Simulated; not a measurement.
**HfNCl: ab initio molecular dynamics**

All numbers below come from DFT PBE+D3(BJ), scalar-relativistic, plane waves, PAW. Cutoff 420 eV, shifted (0.5, 0.5, 0.0 steps) 2×2×1 k-points, Fermi–Dirac smearing of 0.1 eV. The mesh is coarse. Spin–orbit coupling is left out, which matters for the heavy elements here. No spin polarisation.

18 atoms, starting at 1.04 times the perfect crystal's volume (space group R-3m, the cell as given, not relaxed at this level); Langevin thermostat at 1200 K (friction 0.005 fs⁻¹), fixed cell; 76 steps of 1 fs. The run is short and not equilibrated.

First frame:

```
CELL_PARAMETERS angstrom
0.00000 -6.25529 0.00000
5.41724 -3.12765 0.00000
0.00000 -2.08510 9.64848
ATOMIC_POSITIONS crystal
Hf 0.78790 0.66667 0.63629
Hf 0.45457 0.33333 0.63629
Hf 0.12124 0.00000 0.63629
Hf 0.54543 0.66667 0.36371
Hf 0.21210 0.33333 0.36371
Hf 0.87876 0.00000 0.36371
N 0.86323 0.66667 0.41032
N 0.52989 0.33333 0.41032
N 0.19656 0.00000 0.41032
N 0.47011 0.66667 0.58968
N 0.13677 0.33333 0.58968
N 0.80344 0.00000 0.58968
Cl 0.05807 0.66667 0.82580
Cl 0.72473 0.33333 0.82580
Cl 0.39140 0.00000 0.82580
Cl 0.27527 0.66667 0.17420
Cl 0.94193 0.33333 0.17420
Cl 0.60860 0.00000 0.17420
```

| Property | Result |
| --- | --- |
| Mean temperature over the second half | 526 K |
| Mean pressure over the second half (kinetic part included) | 0.0 GPa |
| Mean potential energy above the perfect crystal (as given, at volume ratio 1; besides heat the difference comes from the volume, 4 % larger, and the crystal's own forces of up to 0.20 eV/Å and pressure of 1.1 GPa; its own run had another smearing, without effect beside its gap) | 93 meV/atom |
| Mean-square drift of Cl from first to last step (mean shift of all atoms removed) | 0.05 Å² |
| Mean-square drift of Hf from first to last step (mean shift of all atoms removed) | 0.02 Å² |
| Mean-square drift of N from first to last step (mean shift of all atoms removed) | 0.02 Å² |

Pair distribution functions g(r), second half of the run, up to half the cell's height:

```tsv
r (Å)	Cl-Hf	Hf-N	N-N
1.85	0.0	0.0	0.0
1.95	0.0	1.6	0.0
2.05	0.0	13.3	0.0
2.15	0.0	15.6	0.0
2.25	0.0	5.6	0.0
2.35	0.0	2.0	0.0
2.45	0.0	0.0	0.0
2.55	0.6	0.0	1.9
```

Along the run (potential energy from its first value; pressure with the kinetic part):

```tsv
t (fs)	T (K)	ΔE_pot (meV/atom)	P (GPa)
0.0	1133	0.0	-3.1
3.0	1129	6.5	-2.8
6.0	894	23.9	-2.4
9.0	697	44.7	-2.0
12.0	535	60.4	-1.6
15.0	452	65.3	-1.4
18.0	476	62.6	-1.3
21.0	520	55.3	-1.3
24.0	608	48.1	-1.3
27.0	632	44.9	-1.2
30.0	659	49.2	-1.0
33.0	606	61.0	-0.7
36.0	478	76.3	-0.4
39.0	362	86.7	-0.3
42.0	312	91.3	-0.2
45.0	358	90.9	-0.2
48.0	410	88.6	-0.1
51.0	494	85.6	-0.1
54.0	548	83.3	0.0
57.0	526	82.6	0.0
60.0	568	81.8	0.1
63.0	644	81.3	0.2
66.0	626	83.3	0.2
69.0	627	86.2	0.2
72.0	626	88.0	0.1
75.0	693	88.2	0.0
```

Cost: 1 run of about 5.4 core-minutes (earlier runs that led there not counted), on Intel Xeon 6975P-C (Granite Rapids) (shared hosts).